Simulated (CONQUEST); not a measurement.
Crystal: InP.

```
In P
1.0
     4.14435    0.00000    0.00000
     0.00000    4.14435    0.00000
     0.00000    0.00000    5.86100
In P
2 2
Direct
  0.00000 0.00000 0.00000
  0.50000 0.50000 0.50000
  0.00000 0.50000 0.25000
  0.50000 0.00000 0.75000
```

```yaml
Program: CONQUEST 1.3
Task: single point
Functional: PBE
Potentials_or_basis: PseudoDojo NC PBE, DZ, grid cutoff 120 Ha
k_mesh: 7 × 7 × 5
Occupations: fermi-dirac, width 0.05 eV
Spin: no spin polarisation
```

On this cell: pressure 5.0 GPa; largest force zero by symmetry; band gap on the k mesh 0.71 eV.

The same run follows on a disturbed copy (atoms moved at random, drawn with an rms of 0.05 Å):

```
In P
1.0
     4.14435    0.00000    0.00000
     0.00000    4.14435    0.00000
     0.00000    0.00000    5.86100
In P
2 2
Cartesian
  2.0215 2.1052 2.9286
  4.0936 0.0331 5.8591
  0.0657 2.0921 1.4692
  2.1379 0.0199 4.3997
```

Task: What changes?

Result: The energy moves by +31.1 meV/atom; pressure 5.3 GPa; largest force 1.095 eV/Å; band gap on the k mesh 0.53 eV.

Forces in eV/Å, atoms in the order of the input:
```
In   1.063 -0.104  0.242
In   1.063 -0.104  0.242
P   -1.058  0.107 -0.243
P   -1.058  0.107 -0.243
```

Caveats: the atomic basis is small; spin-orbit coupling is left out, which moves the levels of the heavy elements; an odd mesh through Γ misses points on the zone boundary, where band edges often lie; the basis of atomic orbitals isn't converged, which shifts pressures, moduli and gaps; the run breaks the cell's symmetry a little (some runs).

Two timed runs behind this (PBE single point) needed 41 s of wall time each, on one thread of Intel Xeon Platinum 8259CL (Skylake/Cascade Lake). Launch command: `Conquest`. The hosts were shared with other jobs.
